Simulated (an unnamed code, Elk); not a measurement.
**Core levels of Si**

```
CELL_PARAMETERS angstrom
-2.25100 2.36850 1.27500
2.25100 -2.36850 1.27500
2.25100 2.36850 -1.27500
ATOMIC_POSITIONS crystal
Si 0.80700 0.55700 0.25000
Si 0.19300 0.44300 0.75000
```

Atoms are numbered in the order listed.

The geometry is COD entry 9011656, unchecked; take it as a test cell.

Level of theory: DFT, PBE, all-electron APW+lo, Dirac cores, scalar-relativistic bands (Elk 11.2.3 with local patches).

Numerical set-up: a Γ-centred 15×15×15 k mesh, Fermi–Dirac smearing of 0.0544 eV, R·Kmax = 8 on the mean sphere radius, lmax = 10, no spin polarisation; local orbitals for empty d or f shells were added to the species files; the unnamed code's LAPW agrees with Elk's plain run of this crystal in finding no gap (where the two part, Elk's levels and gaps are left out).

Levels are Kohn–Sham eigenvalues in eV below the Fermi level. Cores are solved by the Dirac equation on point nuclei, without Breit or QED terms; the bands are scalar-relativistic. These are initial-state values: measured binding energies are usually larger (except deep s levels of the heaviest atoms), while splittings and shifts carry over better.

Si1 (sphere radius 2.07 bohr, 11.99 e inside): 1s 1780.42, 2s 134.28, 2p1/2 90.75, 2p3/2 90.11

Problem. What are the spin–orbit splittings of the core shells of Si1?

Solution. 2p 0.64 eV.

Shifts from these values (positive: deeper below the Fermi level) under changes of the run:

| change | Si1 1s (eV) | Si1 2p3/2 (eV) |
| --- | --- | --- |
| volume scaled by 0.94 | ? | -0.06 |
| volume scaled by 0.98 | -0.04 | -0.02 |
| volume scaled by 1.01 | +0.02 | +0.01 |
| volume scaled by 1.04 | +0.08 | +0.04 |
| volume scaled by 0.96 | ? | -0.04 |
| volume scaled by 0.99 | -0.02 | -0.01 |
| volume scaled by 1.02 | +0.04 | +0.02 |
| volume scaled by 1.06 | +0.11 | +0.07 |

Problem. Fill in "Si1 1s (eV)" for the row "volume scaled by 0.94".

Solution. -0.12.

Problem. Fill in "Si1 1s (eV)" for the row "volume scaled by 0.96".

Solution. -0.08.

Wall times with 2 atoms in the input: unnamed code, 54 s, on one thread of Arm Neoverse N1 or Arm Neoverse V2 (where recorded). Time covers all that its run computed. Some hosts were shared, and the unnamed code was a development build.
